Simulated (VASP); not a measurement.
Runs of VASP 6.6.1 on ScPt. It takes space group Pm-3m (No. 221, cubic). Conventional cell: a = 3.289 Å, b = 3.289 Å, c = 3.289 Å, α = 90.00°, β = 90.00°, γ = 90.00°. Around Sc (site symmetry m-3m) lie 8 Pt at 2.85 Å. Pt (site symmetry m-3m) has 8 Sc at 2.85 Å as nearest neighbours. The cell comes from a database or a generator and needn't be the stable form of this composition.

```tsv
task	level	potentials or basis	cell	k mesh	cutoff (eV)	mesh quality	gap on the mesh (eV)	pressure (GPa)	relaxed volume (Å³/atom)
relaxation of cell and atoms	RPBE	VASP PAW PBE potentials, release 64 (Sc_sv, Pt)	relaxed	12 × 12 × 12	600	not flagged	none	0.0	18.51
relaxation of cell and atoms	PBEsol	VASP PAW PBE potentials, release 64 (Sc_sv, Pt)	relaxed	12 × 12 × 12	300	not flagged	none	0.0	(b)
single point	PBEsol	VASP PAW PBE potentials, release 64 (Sc_sv, Pt)	as given	12 × 12 × 12	520	not flagged	none	(a)	-
relaxation of cell and atoms	PBEsol	VASP PAW PBE potentials, release 64 (Sc_sv, Pt)	relaxed	12 × 12 × 12	600	not flagged	none	0.0	17.37
relaxation of cell and atoms	PBEsol	VASP PAW PBE potentials, release 64 (Sc_sv, Pt)	relaxed	12 × 12 × 12	580	not flagged	none	0.0	17.37
relaxation of cell and atoms	LDA	VASP PAW LDA potentials, release 64 (Sc_sv, Pt)	relaxed	12 × 12 × 12	600	not flagged	none	0.0	16.94
relaxation of cell and atoms	PBEsol	VASP PAW PBE potentials, release 64 (Sc_sv, Pt)	relaxed	4 × 4 × 4	600	coarse	none	0.0	17.45
```

Alike in all rows: no spin polarisation; smearing gaussian 0.1 eV.

**Question.** Estimate the missing entries.

**Answer.** (a) -3.6; (b) 17.29.

Caveats: some runs use coarse meshes; the PAW data sets were made with another functional, which shifts forces and pressure a little (some runs).

A k mesh can miss the band edges, and the runs leave out spin-orbit coupling on Pt.

A gap of «none» marks a metal or a gap under the smearing width.

Runs at the PBE level aren't shown here.

Wall-clock times with 2 atoms in the input: PBEsol single point, 19 s; PBEsol cell relaxation (4 runs), 18 to 69 s each; LDA cell relaxation, 80 s; RPBE cell relaxation, 2.5 min. They ran on one MPI rank of Intel Xeon 6975P-C (Granite Rapids). Launch command: `mpirun -np 1 vasp_std > vasp.out`. This isn't a like-for-like benchmark. The hosts were shared, so the times are rough.
